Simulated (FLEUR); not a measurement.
# TiNb (Cmmm) in FLEUR: notebook

Runs on TiNb. Level: PBEsol. Tasks: single point.

Program: FLEUR MaX-R8.1 (later development tree). These are calculated values, not measurements. Logs are shortened: lines on timing, memory, paths and dates and some standing lists are left out, and cuts for length are marked.

### 1 The crystal as given

Symmetry: Cmmm, No. 65, orthorhombic system. The conventional cell has a = 3.282 Å, b = 4.636 Å, c = 4.646 Å, α = 90.00°, β = 90.00°, γ = 90.00°. Around Nb (site symmetry mmm) lie 4 Nb at 2.84 Å and 4 Ti at 2.84 Å. Around Ti (site symmetry mmm) lie 4 Ti at 2.84 Å and 4 Nb at 2.84 Å.

The cell comes from a database or a generator and needn't be the stable form of this composition.

### 2 Single point, PBEsol

inp.xml

```xml
<?xml version="1.0" encoding="UTF-8" standalone="no"?>
<fleurInput fleurInputVersion="0.39">
   <comment>
      TiNb                                                                                                
   </comment>
   <calculationSetup>
      <cutoffs Kmax="4.1" Gmax="12.7" GmaxXC="12.7" numbands="0"/>
      <scfLoop itmax="60" minDistance="0.00001" maxIterBroyd="15" imix="Anderson" alpha="0.05" precondParam="0.0" spinf="2.0" sdNocoIR="T"/>
      <coreElectrons ctail="T" frcor="F" kcrel="0" coretail_lmax="0"/>
      <xcFunctional name="PBEs" relativisticCorrections="F"/>
      <magnetism jspins="1"/>
      <soc l_soc="F" theta="0.0" phi="0.0" spav="F"/>
      <expertModes spex="0" secvar="F"/>
      <geometryOptimization l_f="T" forcealpha="1.0" forcemix="BFGS" epsdisp="0.0005" epsforce="0.0002"/>
      <ldaU l_linMix="F" mixParam="0.05" spinf="1.0"/>
   </calculationSetup>
   <cell>
      <bzIntegration valenceElectrons="25.0" mode="hist" fermiSmearingEnergy="0.00183747">
         <kPointListSelection listName="default-1"/>
         <!-- k-points included here -->
         <xi:include xmlns:xi="http://www.w3.org/2001/XInclude" href="kpts.xml"> </xi:include>
      </bzIntegration>
      <!-- symmetry operations included here -->
      <xi:include xmlns:xi="http://www.w3.org/2001/XInclude" href="sym.xml"> </xi:include>
      <bulkLattice scale="1.0">
         <bravaisMatrix>
            <row-1>    3.1010489419553315    -4.3804710448751631     0.0000000000000000</row-1>
            <row-2>    3.1010489419553315     4.3804710448751631     0.0000000000000000</row-2>
            <row-3>    0.0000000000000000     0.0000000000000000     8.7795654729890860</row-3>
         </bravaisMatrix>
      </bulkLattice>
   </cell>
   <atomSpecies>
      <species name="Niobium (Nb)" element="Nb" atomicNumber="41">
         <mtSphere radius="2.41" gridPoints="823" logIncrement="0.015"/>
         <atomicCutoffs lmax="10" lnonsphr="10"/>
         <electronConfig flipSpins="F">
            <coreConfig>(1s1/2) (2s1/2) (2p1/2) (2p3/2) (3s1/2) (3p1/2) (3p3/2) (3d3/2) (3d5/2)</coreConfig>
            <valenceConfig>(4s1/2) (4p1/2) (4p3/2) (5s1/2) (4d3/2) (4d5/2)</valenceConfig>
            <stateOccupation state="(5s1/2)" spinUp="0.500000" spinDown="0.500000"/>
            <stateOccupation state="(4d3/2)" spinUp="0.800000" spinDown="0.800000"/>
            <stateOccupation state="(4d5/2)" spinUp="1.200000" spinDown="1.200000"/>
         </electronConfig>
         <energyParameters s="5" p="5" d="4" f="4"/>
         <lo type="SCLO" l="0" n="4" eDeriv="0"/>
         <lo type="SCLO" l="1" n="4" eDeriv="0"/>
         <lo type="SCLO" l="1" n="4" eDeriv="1"/>
         <lo type="SCLO" l="2" n="4" eDeriv="2"/>
         <lo type="SCLO" l="3" n="4" eDeriv="2"/>
      </species>
      <species name="Titanium (Ti)" element="Ti" atomicNumber="22">
         <mtSphere radius="2.41" gridPoints="823" logIncrement="0.015"/>
         <atomicCutoffs lmax="10" lnonsphr="10"/>
         <electronConfig flipSpins="F">
            <coreConfig>(1s1/2) (2s1/2) (2p1/2) (2p3/2)</coreConfig>
            <valenceConfig>(3s1/2) (3p1/2) (3p3/2) (4s1/2) (3d3/2) (3d5/2)</valenceConfig>
            <stateOccupation state="(3d3/2)" spinUp="0.400000" spinDown="0.400000"/>
            <stateOccupation state="(3d5/2)" spinUp="0.600000" spinDown="0.600000"/>
         </electronConfig>
         <energyParameters s="4" p="4" d="3" f="4"/>
         <lo type="SCLO" l="0" n="3" eDeriv="0"/>
         <lo type="SCLO" l="1" n="3" eDeriv="0"/>
         <lo type="SCLO" l="1" n="3" eDeriv="1"/>
         <lo type="SCLO" l="2" n="3" eDeriv="2"/>
         <lo type="SCLO" l="3" n="4" eDeriv="2"/>
      </species>
   </atomSpecies>
   <atomGroups>
      <atomGroup species="Niobium (Nb)">
         <relPos label="                   1">.0000000000 .0000000000 .0000000000</relPos>
         <force calculate="T" relaxXYZ="TTT"/>
      </atomGroup>
      <atomGroup species="Titanium (Ti)">
         <relPos label="                   2">1.000/2.000 1.000/2.000 1.000/2.000</relPos>
         <force calculate="T" relaxXYZ="TTT"/>
      </atomGroup>
   </atomGroups>
   <output dos="F" band="F" slice="F">
      <checks vchk="F" cdinf="F"/>
      <bandDOS minEnergy="-.5*Htr" maxEnergy="0.5*Htr" sigma="0.015" storeEVData="T"/>
      <vacuumDOS vacdos="F" integ="F" star="F" nstars="0" locx1="0.0" locy1="0.0" locx2="0.0" locy2="0.0" nstm="0" tworkf="0.0"/>
      <unfoldingBand unfoldBand="F" supercellX="1" supercellY="1" supercellZ="1"/>
      <plotting iplot="0" polar="F">
         <plot TwoD="T" vec1="  1.0  0.0  0.0" vec2="  0.0  1.0  0.0" vec3="  0.0  0.0  1.0" zero="  0.0  0.0  0.0" file="plot"/>
      </plotting>
      <chargeDensitySlicing numkpt="0" minEigenval="0.0" maxEigenval="0.0" nnne="0" pallst="F"/>
      <specialOutput eonly="F"/>
      <moessbauerParams electricFieldGradient="T" isomerShift="T" coreHyperfine="T" valenceHyperfine="T"/>
      <magneticCircularDichroism mcd="F" energyLo="-10.0" energyUp="0.0"/>
   </output>
  <!-- We include the file relax.xml here to enable relaxations (see documentation) -->
  <xi:include xmlns:xi="http://www.w3.org/2001/XInclude" href="relax.xml"> <xi:fallback/> </xi:include>
</fleurInput>
```

crystal.txt

```
TiNb
&input cartesian=F /
1.6410044300  -2.3180454500  0.0000000000
1.6410044300  2.3180454500  0.0000000000
0.0000000000  0.0000000000  4.6459459700
1.8897261246
1.0 1.0 1.0

2
41 0.0000000000  0.0000000000  0.0000000000
22 0.5000000000  0.5000000000  0.5000000000

&kpt div1=10 div2=10 div3=6 gamma=T /
```

Potentials or basis: all-electron, FLAPW.

The run is started by

```console
$ inpgen -f crystal.txt -profile fastHighL
$ # inp.xml edited to the form shown
$ fleur_MPI
```

Standard output:

```text
Welcome to FLEUR        (www.flapw.de)
      MaX-Release 8.1          (www.max-centre.eu)

 ========== k-point set info ==========
 Selected k-point list: default-1
 k-point list type: mesh
 10 x 10 x 6
 Number of k points: 124

 ------------Calculation Setup---------------------------
 Number of MPI-tasks      :            1
 Number of PE/node        :            1
 Number of OMP-threads    :            1
 Most efficient MPI parallelization for:
           1           2           4          31          62         124
 Additional eigenvalue parallelization possible
 Number of basis functions:          360
 Approximate size of matrices (H+S) per k-point:         0.002 GB
 --------------------------------------------------------
 Iteration:     1   Distance:      14.93867061 me/bohr^3
 Iteration:     2   Distance:       9.69811757 me/bohr^3
 Iteration:     3   Distance:       8.04520518 me/bohr^3
 Iteration:     4   Distance:       3.47819699 me/bohr^3
 Iteration:     5   Distance:       3.12942423 me/bohr^3
 Iteration:     6   Distance:       0.75218521 me/bohr^3
 Iteration:     7   Distance:       0.67491083 me/bohr^3
 Iteration:     8   Distance:       0.20481114 me/bohr^3
 Iteration:     9   Distance:       0.17894371 me/bohr^3
 Iteration:    10   Distance:       0.03625766 me/bohr^3
 Iteration:    11   Distance:       0.03712644 me/bohr^3
 Iteration:    12   Distance:       0.00563045 me/bohr^3
 Iteration:    13   Distance:       0.00452498 me/bohr^3
 Iteration:    14   Distance:       0.00038393 me/bohr^3
 Iteration:    15   Distance:       0.00051436 me/bohr^3
 Iteration:    16   Distance:       0.00025622 me/bohr^3
 Iteration:    17   Distance:       0.00016531 me/bohr^3
 Iteration:    18   Distance:       0.00005340 me/bohr^3
 Iteration:    19   Distance:       0.00001255 me/bohr^3
 Iteration:    20   Distance:       0.00000781 me/bohr^3

 ********************************************************************
 Run finished successfully
 Stop message:
   Structural relaxation: Done
 ********************************************************************
```

Wall time 4 min (1 thread of Intel Xeon Platinum 8488C (Sapphire Rapids), shared host); peak memory 0.08 GiB.

What came out:

| Quantity | Value |
| --- | --- |
| Free energy | -127111.3209 eV |
| Band gap on the k mesh | none (metal or under the smearing width) |
| Valence electrons inside the program's atomic spheres | Nb 10.76; Ti 10.41 (radii Nb 2.41, Ti 2.41 bohr) |

Core levels (eV from the Fermi level):
| atom | levels |
| --- | --- |
| 1 Nb | 1s1/2 -18783.6, 2s1/2 -2623.5, 2p1/2 -2407.7, 2p3/2 -2312.0, 3s1/2 -434.0, 3p1/2 -352.8, 3p3/2 -337.3, 3d3/2 -193.7, 3d5/2 -190.8 |
| 2 Ti | 1s1/2 -4855.8, 2s1/2 -530.0, 2p1/2 -441.5, 2p3/2 -435.8 |

### 3 Single point, PBEsol (atoms moved at random, drawn with an rms of 0.05 Å)

inp.xml: that of step 2 with these lines changed.

```diff
@@ -51,4 +51,4 @@
       <species name="Titanium (Ti)" element="Ti" atomicNumber="22">
-         <mtSphere radius="2.41" gridPoints="823" logIncrement="0.015"/>
-         <atomicCutoffs lmax="10" lnonsphr="10"/>
+         <mtSphere radius="2.41" gridPoints="753" logIncrement="0.016"/>
+         <atomicCutoffs lmax="9" lnonsphr="9"/>
          <electronConfig flipSpins="F">
@@ -69,3 +69,3 @@
       <atomGroup species="Niobium (Nb)">
-         <relPos label="                   1">.0000000000 .0000000000 .0000000000</relPos>
+         <relPos label="                   1">.0114660000 -.0012460000 -.0036530000</relPos>
          <force calculate="T" relaxXYZ="TTT"/>
@@ -73,3 +73,3 @@
       <atomGroup species="Titanium (Ti)">
-         <relPos label="                   2">1.000/2.000 1.000/2.000 1.000/2.000</relPos>
+         <relPos label="                   2">-.4836020000 -.4951680000 .4971960000</relPos>
          <force calculate="T" relaxXYZ="TTT"/>
```

crystal.txt: that of step 2 with these lines changed.

```diff
@@ -9,4 +9,4 @@
 2
-41 0.0000000000  0.0000000000  0.0000000000
-22 0.5000000000  0.5000000000  0.5000000000
+41 0.0114660000  -0.0012460000  -0.0036530000
+22 0.5163980000  0.5048320000  0.4971960000
```

Potentials or basis: all-electron, FLAPW.

The run is started by

```console
$ inpgen -f crystal.txt -profile fastHighL
$ # inp.xml edited to the form shown
$ fleur_MPI
```

It took 20 min on 1 thread of Intel Xeon Platinum 8488C (Sapphire Rapids), shared host; peak memory 0.22 GiB.

Results (log left out):

```
Free energy                                           : -127111.3204 eV
Largest force                                         : 0.058 eV/Å
Band gap on the k mesh                                : none (metal or under the smearing width)
Valence electrons inside the program's atomic spheres : Nb 10.76; Ti 10.41 (radii Nb 2.41, Ti 2.41 bohr)
```

Forces in eV/Å, atoms in the order of the input:
```
Nb   0.057  0.001  0.009
Ti  -0.057 -0.001 -0.009
```

Levels at points of the mesh, in eV from the Fermi level:
| k point | band 10 | band 11 | band 12 | band 13 | band 14 | band 15 | band 16 | band 17 |
| --- | --- | --- | --- | --- | --- | --- | --- | --- |
| (0.00, 0.00, 0.00) | -3.18 | -1.18 | 0.73 | 0.74 | 0.75 | 1.69 | 2.71 | 2.78 |
| (0.00, 0.00, 0.50) | -3.83 | -0.77 | -0.23 | 0.17 | 0.48 | 2.32 | 2.38 | 2.75 |
| (0.00, 0.50, 0.00) | -1.63 | -1.53 | -0.78 | -0.41 | 0.23 | 2.47 | 3.07 | 3.09 |
| (0.00, 0.50, 0.50) | -3.06 | -1.24 | -0.67 | 1.32 | 2.08 | 2.77 | 2.87 | 3.48 |
| (0.50, 0.00, 0.00) | -1.63 | -1.53 | -0.78 | -0.42 | 0.23 | 2.47 | 3.07 | 3.09 |
| (0.50, 0.00, 0.50) | -3.06 | -1.24 | -0.67 | 1.32 | 2.09 | 2.77 | 2.87 | 3.48 |
| (0.50, 0.50, 0.00) | -2.96 | -2.56 | -0.99 | 1.65 | 2.91 | 3.41 | 3.99 | 4.60 |
| (0.50, 0.50, 0.50) | -2.05 | -1.48 | -0.79 | 0.83 | 1.18 | 1.71 | 1.96 | 4.02 |

Core levels (eV from the Fermi level):
| atom | levels |
| --- | --- |
| 1 Nb | 1s1/2 -18783.6, 2s1/2 -2623.5, 2p1/2 -2407.7, 2p3/2 -2312.1, 3s1/2 -434.0, 3p1/2 -352.8, 3p3/2 -337.3, 3d3/2 -193.7, 3d5/2 -190.8 |
| 2 Ti | 1s1/2 -4855.8, 2s1/2 -530.0, 2p1/2 -441.5, 2p3/2 -435.8 |
